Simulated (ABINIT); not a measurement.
# Cu2O (Cuprite) (Pn-3m) in ABINIT: notebook

Aim: see how the results for Cu2O (Cuprite) move with the level of theory and the settings. Levels: PBEsol, PBE, LDA. Tasks: single point.

All numbers are computed with ABINIT 10.8.3 (patched build); they aren't measurements. Logs are shortened: lines on timing, memory, paths and dates and some standing lists are left out, and cuts for length are marked. The log counts tension as positive stress, the text compression.

**Experimental background.**

From “Importance of surface oxygen vacancies for ultrafast hot carrier relaxation and transport in Cu2O”, 2021, arxiv:2103.03167, for a bulk crystal of Cu2O: band gap 2.17 eV (direct).

The results are compared with them further down.

**1. The structure**

Symmetry: Pn-3m, No. 224, cubic system. The conventional cell has a = 4.260 Å, b = 4.260 Å, c = 4.260 Å, α = 90.00°, β = 90.00°, γ = 90.00°. Cu (site symmetry -3m) has 2 O at 1.84 Å as nearest neighbours. O (site symmetry -43m) has 4 Cu at 1.84 Å as nearest neighbours.

**2. Single point, PBEsol**

run.abi reads:

```
# Pseudopotentials
pp_dirpath "./"
pseudos "Cu.GGA_PBE-JTH.xml, O.GGA_PBE-JTH.xml"

# Structure
acell 3*1.0
rprim
     8.0502332909     0.0000000000     0.0000000000
     0.0000000000     8.0502332909     0.0000000000
     0.0000000000     0.0000000000     8.0502332909
ntypat 2
znucl 29 8
natom 6
typat 1 1 1 1 2 2
xcart
     3.1950000000     1.0650000000     3.1950000000
     3.1950000000     3.1950000000     1.0650000000
     1.0650000000     3.1950000000     3.1950000000
     1.0650000000     1.0650000000     1.0650000000
     2.1300000000     2.1300000000     2.1300000000
     0.0000000000     0.0000000000     0.0000000000 Angstrom

# Plane-wave basis
ecut 23.0
pawecutdg 45.0

# k points
kptopt 1
ngkpt 5 5 5
nshiftk 1
shiftk 0.0 0.0 0.0

# Exchange and correlation
ixc -116133

# Bands and occupations
nband 53
occopt 3
tsmear 0.05 eV

# SCF cycle
nstep 100
tolvrs 1.0e-9

# Output
iomode 3
prtwf 0
prteig 0
prtebands 0
enunit 2
prtden 1
prtvha 1
prtvclmb 1
prtpot 1
```

Potentials or basis: JTH PAW PBE v2.0.

The run is started by

```bash
$ abinit run.abi > log 2>&1
```

run.abo:

```text
.Version 10.8.3 of ABINIT
 Symmetries : space group Pn -3 m (#224); Bravais cP (primitive cubic)
================================================================================
 Values of the parameters that define the memory need of the present run
     intxc =       0    ionmov =       0      iscf =      17    lmnmax =      18
     lnmax =       6     mgfft =      36  mpssoang =       3    mqgrid =    3001
     natom =       6  nloc_mem =       2    nspden =       1   nspinor =       1
    nsppol =       1      nsym =      48    n1xccc =       1    ntypat =       2
    occopt =       3   xclevel =       2
       mpw =        2773          nfft =       46656          nkpt =          10
 PAW method is used; the additional fine FFT grid is defined by:
   mgfftf=        50    nfftf =    125000
================================================================================
================================================================================

--------------------------------------------------------------------------------
------------- Echo of variables that govern the present computation ------------
--------------------------------------------------------------------------------
 -outvars: echo values of preprocessed input variables --------
            acell      1.0000000000E+00  1.0000000000E+00  1.0000000000E+00 Bohr
              amu      6.35460000E+01  1.59994000E+01
             ecut      2.30000000E+01 Hartree
           enunit           2
              ixc     -116133
         kptrlatt        5    0    0      0    5    0      0    0    5
          kptrlen      4.02511665E+01
            natom           6
            nband          53
            ngfft          36      36      36
          ngfftdg          50      50      50
             nkpt          10
            nstep         100
             nsym          48
           ntypat           2
           occopt           3
        pawecutdg      4.50000000E+01 Hartree
         pawxcdev           0
        prtebands           0
           prteig           0
           prtpot           1
         prtvclmb           1
           prtvha           1
            prtwf           0
            rprim      8.0502332909E+00  0.0000000000E+00  0.0000000000E+00
                       0.0000000000E+00  8.0502332909E+00  0.0000000000E+00
                       0.0000000000E+00  0.0000000000E+00  8.0502332909E+00
          spgroup         224
           tolvrs      1.00000000E-09
           tsmear      1.83746611E-03 Hartree
            typat      1  1  1  1  2  2
           useylm           1
           xangst      3.1949999986E+00  1.0650000000E+00  3.1949999986E+00
                       3.1949999986E+00  3.1949999986E+00  1.0650000000E+00
                       1.0650000000E+00  3.1949999986E+00  3.1949999986E+00
                       1.0650000000E+00  1.0650000000E+00  1.0650000000E+00
[... 216 lines left out ...]
 Eigenvalues (   eV  ) for nkpt=  10  k points:
 kpt#   1, nband= 53, wtk=  0.00800, kpt=  0.0000  0.0000  0.0000 (reduced coord)
-107.32648 -107.32492 -107.32492 -107.32492  -65.03188  -65.01739  -65.01739  -65.01739
 -64.79616  -64.79616  -64.78822  -64.78822  -64.78822  -64.78488  -64.78488  -64.78488
 -15.68135  -14.93188   -2.87916   -2.87916   -2.87916   -0.47952   -0.42933   -0.42933
  -0.42933    1.42017    1.42017    1.53727    1.53727    1.53727    2.44277    2.44277
   2.55049    2.55049    2.55049    2.70245    2.70245    2.70245    2.89843    2.89843
   2.89843    4.45333    4.45333    4.45333    4.95401    5.58238    5.58238   12.32959
  12.32959   12.32959   13.68216   13.68216   13.68216
 prteigrs : prtvol=0 or 1, do not print more k-points.

--- !EnergyTerms
iteration_state     : {dtset: 1, }
comment             : Components of total free energy in Hartree
kinetic             :  5.89880710092446E+01
hartree             :  2.15922665977668E+02
xc                  : -1.64984078521364E+01
Ewald energy        : -4.50188720239399E+02
psp_core            :  2.66561294815545E+01
local_psp           : -5.32027582546082E+02
PAW spherical_terms : -1.26375135179613E+02
internal            : -8.23522979348763E+02
'-kT*entropy'       : -5.66212363022726E-06
total_energy        : -8.23522985010886E+02
total_energy_eV     : -2.24092020275745E+04
...

--- !EnergyTermsDC
iteration_state     : {dtset: 1, }
comment             : '"Double-counting" decomposition of free energy'
band_energy         : -8.82447628804588E+01
Ewald energy        : -4.50188720239399E+02
psp_core            :  2.66561294815545E+01
xc_dc               : -2.10983995277469E+02
PAW spherical_terms : -1.00761632569529E+02
internal            : -8.23522981485301E+02
'-kT*entropy'       : -5.66212363022726E-06
total_energy_dc     : -8.23522987147425E+02
total_energy_dc_eV  : -2.24092020857126E+04
...

--- !EnergyTermsWithPAWCore
iteration_state     : {dtset: 1, }
comment             : 'Components of total free energy, including PAW core contributions'
Total energy        : -6.76455941465257E+03
Total energy DC     : -6.76455941678911E+03
Total energy (eV)   : -1.84073039015998E+05
Total energy DC (eV): -1.84073039074136E+05
...

 Cartesian components of stress tensor (hartree/bohr^3)
  sigma(1 1)=  1.06748552E-04  sigma(3 2)=  0.00000000E+00
  sigma(2 2)=  1.06748552E-04  sigma(3 1)=  0.00000000E+00
  sigma(3 3)=  1.06748552E-04  sigma(2 1)=  0.00000000E+00

-Cartesian components of stress tensor (GPa)         [Pressure= -3.1407E+00 GPa]
- sigma(1 1)=  3.14065082E+00  sigma(3 2)=  0.00000000E+00
- sigma(2 2)=  3.14065082E+00  sigma(3 1)=  0.00000000E+00
- sigma(3 3)=  3.14065082E+00  sigma(2 1)=  0.00000000E+00

== END DATASET(S) ==============================================================
================================================================================

 -outvars: echo values of variables after computation  --------
            acell      1.0000000000E+00  1.0000000000E+00  1.0000000000E+00 Bohr
           etotal     -8.2352298715E+02
            fcart     -0.0000000000E+00 -0.0000000000E+00 -0.0000000000E+00
                      -0.0000000000E+00 -0.0000000000E+00 -0.0000000000E+00
                      -0.0000000000E+00 -0.0000000000E+00 -0.0000000000E+00
                      -0.0000000000E+00 -0.0000000000E+00 -0.0000000000E+00
                      -1.0452512391E-30 -1.0452512391E-30 -1.0452512391E-30
                       1.0452512391E-30  1.0452512391E-30  1.0452512391E-30
            rprim      8.0502332909E+00  0.0000000000E+00  0.0000000000E+00
                       0.0000000000E+00  8.0502332909E+00  0.0000000000E+00
                       0.0000000000E+00  0.0000000000E+00  8.0502332909E+00
           strten      1.0674855181E-04  1.0674855181E-04  1.0674855181E-04
                       0.0000000000E+00  0.0000000000E+00  0.0000000000E+00
           xangst      3.1949999986E+00  1.0650000000E+00  3.1949999986E+00
                       3.1949999986E+00  3.1949999986E+00  1.0650000000E+00
                       1.0650000000E+00  3.1949999986E+00  3.1949999986E+00
                       1.0650000000E+00  1.0650000000E+00  1.0650000000E+00
                       2.1299999993E+00  2.1299999993E+00  2.1299999993E+00
                       7.2327306761E-10  7.2327306761E-10  7.2327306761E-10
             xred      7.5000000017E-01  2.5000000017E-01  7.5000000017E-01
                       7.5000000017E-01  7.5000000017E-01  2.5000000017E-01
                       2.5000000017E-01  7.5000000017E-01  7.5000000017E-01
                       2.5000000017E-01  2.5000000017E-01  2.5000000017E-01
                       5.0000000017E-01  5.0000000017E-01  5.0000000017E-01
                       1.6978241035E-10  1.6978241035E-10  1.6978241035E-10
 Calculation completed.
```

Run time: 75 s. Hardware: 1 thread of AMD EPYC 9R14 (Zen 4), shared host; peak memory 0.18 GiB.

Results:

| Item | Value |
| --- | --- |
| Free energy | -22409.2021 eV |
| Band gap on the k mesh | 0.50 eV, direct |
| Valence electrons inside the program's atomic spheres | Cu 17.37; O 4.58 |

Caveat: the cutoff is too short for stress, so the log's stress isn't used; the PAW data sets were made with another functional, which shifts forces and pressure a little; an odd mesh through Γ misses points on the zone boundary, where band edges often lie.

**3. Single point, PBE**

run.abi reads:

```
pp_dirpath "./"
pseudos "Cu.GGA_PBE-JTH.xml, O.GGA_PBE-JTH.xml"

acell 3*1.0
rprim
     8.0502332909     0.0000000000     0.0000000000
     0.0000000000     8.0502332909     0.0000000000
     0.0000000000     0.0000000000     8.0502332909
ntypat 2
znucl 29 8
natom 6
typat 1 1 1 1 2 2
xred
     0.7500000000     0.2500000000     0.7500000000
     0.7500000000     0.7500000000     0.2500000000
     0.2500000000     0.7500000000     0.7500000000
     0.2500000000     0.2500000000     0.2500000000
     0.5000000000     0.5000000000     0.5000000000
     0.0000000000     0.0000000000     0.0000000000

ecut 23.0
pawecutdg 45.0

kptopt 1
ngkpt 5 5 5
nshiftk 1
shiftk 0.0 0.0 0.0

ixc 11

nband 53
occopt 3
tsmear 0.00183747

nstep 100
tolvrs 1.0e-9

iomode 3
prtwf 0
prteig 0
prtebands 0
enunit 2
prtvol 2
prtden 1
prtvha 1
prtvclmb 1
prtpot 1
```

Potentials or basis: JTH PAW PBE v2.0.

The run is started by

```bash
$ abinit run.abi > log 2>&1
```

Wall time 52 s (1 thread of AMD EPYC 9R14 (Zen 4), shared host); peak memory 0.18 GiB.

It converged, with:

* Free energy: -22424.4601 eV
* Band gap on the k mesh: 0.53 eV, direct
* Valence electrons inside the program's atomic spheres: Cu 17.37; O 4.61

Levels at points of the mesh, in eV from the valence-band top:
```
           k point  band 40  band 41  band 42  band 43  band 44  band 45  band 46  band 47  band 48  band 49
(0.00, 0.00, 0.00)    -1.56    -1.56     0.00     0.00     0.00     0.53     1.19     1.19     7.92     7.92
```

Caveat: the cutoff is too short for stress, so the log's stress isn't used; an odd mesh through Γ misses points on the zone boundary, where band edges often lie.

**4. Single point, LDA**

run.abi reads:

```
# Pseudopotentials
pp_dirpath "./"
pseudos "Cu.LDA_PW-JTH.xml, O.LDA_PW-JTH.xml"

# Structure
acell 3*1.0 Angstrom
rprim
     4.2600000000     0.0000000000     0.0000000000
     0.0000000000     4.2600000000     0.0000000000
     0.0000000000     0.0000000000     4.2600000000
ntypat 2
znucl 29 8
natom 6
typat 1 1 1 1 2 2
xcart
     6.0376749682     2.0125583227     6.0376749682
     6.0376749682     6.0376749682     2.0125583227
     2.0125583227     6.0376749682     6.0376749682
     2.0125583227     2.0125583227     2.0125583227
     4.0251166455     4.0251166455     4.0251166455
     0.0000000000     0.0000000000     0.0000000000

# Plane-wave basis
ecut 23.0
pawecutdg 45.0

# k points
kptopt 1
ngkpt 4 4 4
nshiftk 1
shiftk 0.0 0.0 0.0

# Exchange and correlation
ixc 7

# Bands and occupations
nband 53
occopt 3
tsmear 0.05 eV

# SCF cycle
nstep 100
tolvrs 1.0e-9

# Output
iomode 3
prtwf 0
prtden 0
prteig 0
prtebands 0
```

Potentials or basis: JTH PAW LDA v2.0.

The run is started by

```bash
$ abinit run.abi > log 2>&1
```

Run time: 50 s. Hardware: 1 thread of AMD EPYC 9R14 (Zen 4), shared host; peak memory 0.13 GiB.

The run converged. Its results:

```
Free energy                                           : -22439.3722 eV
Band gap on the k mesh                                : 0.54 eV, direct
Valence electrons inside the program's atomic spheres : Cu 17.38; O 4.58
```

Levels at points of the mesh, in eV from the valence-band top:
```csv
k point,band 41,band 42,band 43,band 44,band 45,band 46,band 47,band 48
"(0.00, 0.00, 0.00)",-1.56,0.00,0.00,0.00,0.54,1.18,1.18,7.85
"(0.50, 0.00, 0.00)",-1.19,-1.19,-0.41,-0.41,2.26,2.26,4.19,4.19
"(0.50, 0.50, 0.00)",-1.20,-1.20,-0.67,-0.67,1.89,1.89,3.84,3.84
"(0.50, 0.50, 0.50)",-1.02,-0.57,-0.57,-0.57,2.41,2.41,2.41,4.85
```

Caveat: the cutoff is too short for stress, so the log's stress isn't used.

(Part 1 of 2 ends here.)
